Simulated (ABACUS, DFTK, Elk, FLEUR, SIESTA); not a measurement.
# Equation of state of KCl under PBEsol

It takes space group Fm-3m (No. 225, cubic). Conventional cell: a = 6.293 Å, b = 6.293 Å, c = 6.293 Å, α = 90.00°, β = 90.00°, γ = 90.00°. K (site symmetry m-3m) is surrounded by 6 Cl at 3.15 Å. Cl (site symmetry m-3m) is surrounded by 6 K at 3.15 Å.

The cell was scaled at fixed shape and fractions and run with SIESTA, files PseudoDojo sr-pbesol-0.4.1-standard, DZP (energy shift 0.003 Ry; two zetas on semicore shells; d shell added on K); PBEsol, k mesh 7 × 7 × 7 on the cell of 2 atoms, fermi-dirac occupations of 0.05 eV, no spin polarisation, no spin-orbit coupling. Energies are those that the program minimises, any entropy of the smearing included.

| V (Å³/atom) | energy over the lowest row (meV/atom) |
| --- | --- |
| 29.2819 | 2.082 |
| 29.9049 | 0.217 |
| 30.5279 | 0.000 |
| 31.1509 | 1.212 |
| 31.7739 | ? |
| 32.3969 | 7.295 |
| 33.0200 | 11.874 |

Question: Fit the third-order Birch-Murnaghan form, give V0, B0 and B′, and predict the energy left open.

Answer: With y = (V0/V)^(2/3), E = E0 + (9 V0 B0/16) [(y - 1)³ B′ + (y - 1)² (6 - 4y)]. Least squares through the rows shown give V0 = 30.3048 Å³/atom, E0 = -0.099 meV, B0 = 18.84 GPa (1 eV/Å³ = 160.218 GPa) and B′ = 5.22, with a largest miss of 0.004 meV. At V = 31.7739 the form with these constants gives 3.697 meV; the run gave 3.685 meV an atom. Other set-ups at this level, from all their volumes (Å³/atom, GPa): ABACUS, PseudoDojo NC SR 0.4.1 PBEsol standard, plane waves: V0 30.406, B0 18.45; DFTK, PseudoDojo SR PBEsol 0.4.1 standard (PBEsol): V0 30.406, B0 18.45; Elk, all-electron APW+lo, large basis: V0 30.424, B0 18.43; FLEUR, all-electron, FLAPW: V0 30.429, B0 18.5.

Wall times with 2 atoms in the input: PBEsol equation of state in SIESTA, 3.4 min on one thread. The times give a sense of scale. The hosts were shared, so the times are rough.
